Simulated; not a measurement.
Al2O3, 10 atoms in the cell. Symmetry: R-3, No. 148, trigonal system. Conventional cell: a = 4.798 Å, b = 4.798 Å, c = 13.388 Å, α = 90.00°, β = 90.00°, γ = 120.00°. Around Al (site symmetry 3) lie 6 O at 1.83 to 2.00 Å. Around Al (site symmetry -3) lie 6 O at 1.92 Å. Around Al (site symmetry -3) lie 6 O at 1.91 Å. O (site symmetry 1) is surrounded by 4 Al at 1.83 to 2.00 Å. Measurements of this composition are mostly on another form, of space group No. 167.

| Quantity | Value |
| --- | --- |
| Program | unnamed code |
| Task | band structure |
| Functional | revPBE |
| Potentials or basis | built-in PAW |
| Cutoff | 420 eV (not typed: the program's choice for these potentials) |
| k mesh | 7 × 7 × 7 |
| Occupations | fermi-dirac, width 0.05 eV |
| Spin | no spin polarisation |
| Path | [["G", "L", "B1"], ["B", "Z", "G", "X"], ["Q", "F", "P1", "Z"], ["L", "P"]] |
| Points for each segment of the path | 10 |

Potentials or basis: built-in PAW.

Command:

```bash
$ dft run input.yaml --threads 4 --pin off --max-ram 11264MiB --backend cpu --events-out ev --progress --plain --runs-dir out
```

Hardware: 4 threads of Arm Neoverse V1, with other jobs on the host.

**Question.** How long does it take, and how much memory?

**Answer.** Wall time 8.2 s on 4 threads of Arm Neoverse V1, with other jobs on the host, peak memory 0.51 GiB. Counts: scf iterations 6, plane waves 1725, k points 60, bands 49.
